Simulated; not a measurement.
## Equation of state of GdRh

```xyz
2
Lattice="3.4480 0.0000 0.0000 0.0000 3.4480 0.0000 0.0000 0.0000 3.4480" Properties=species:S:1:pos:R:3 pbc="T T T"
Gd    0.0000    0.0000    0.0000
Rh    1.7240    1.7240    1.7240
```

The cell is the one relaxed in the Materials Project (mp-1742), not relaxed further here; entries there can be hypothetical.

Semilocal functionals without a Hubbard term describe localised f shells poorly; where the shell is localised, the real material differs.

Other magnetic orders may lie lower; this is the state that the run reached.

No spin–orbit coupling, which matters for the heavy atoms here.

All numbers are computed: DFT, PBEsol, all-electron LAPW, scalar-relativistic; DFT, PBEsol, PAW with the program's default frozen-core files, scalar-relativistic.

For LAPW: a Γ-centred 10×10×10 k mesh, Fermi–Dirac smearing of 0.03 eV, basis error target 0.5 meV/atom, spin-polarised from start moments Gd1 7 μB. PAW takes a cutoff of 420 eV at this cell (files made with PBE, cores remade for this functional). The runs share mesh, smearing and spin set-up. Plane-wave (PAW) pressures include the program's estimate of the Pulay term.

The cell above is scaled evenly, with fractional coordinates and shape held.

| V/V(cell) | V (Å³/atom) | P, LAPW (GPa) | P, PAW (GPa) | moment, LAPW (μB) | free energy over the lowest listed, PAW (meV/atom) |
| --- | --- | --- | --- | --- | --- |
| 0.9500 | 19.471 | ? | ? | ? | ? |
| 0.9750 | 19.983 | -1.40 | -1.40 | 6.99 | 0.0 |
| 1.0000 | 20.495 | -4.03 | -4.03 | 6.99 | 8.8 |
| 1.0250 | 21.008 | -6.33 | -6.32 | 6.99 | 25.4 |
| 1.0500 | 21.520 | -8.33 | -8.33 | 6.98 | 48.9 |

**Question.** Fill in the row V/V(cell) = 0.9500.

**Answer.** P, LAPW (GPa) = 1.64, P, PAW (GPa) = 1.63, moment, LAPW (μB) = 6.99, free energy over the lowest listed, PAW (meV/atom) = 0.3.

**Question.** What do Birch–Murnaghan fits to the pressures give?

**Answer.** LAPW: V0 = 19.74 Å³/atom, B0 = 116 GPa, B0′ = 4.4; PAW: V0 = 19.74 Å³/atom, B0 = 116 GPa, B0′ = 4.3.

PAW's V0 lies 0.00 % from the all-electron value and its B0 -0.1 %. Symmetry fixes shape and coordinates here, so this is the relaxed modulus.

Run times: 10 timed runs behind this (inputs of 2 atoms) took 12 to 81 s of wall time each (median 40 s), on one thread (processor not recorded). The program was a development build.
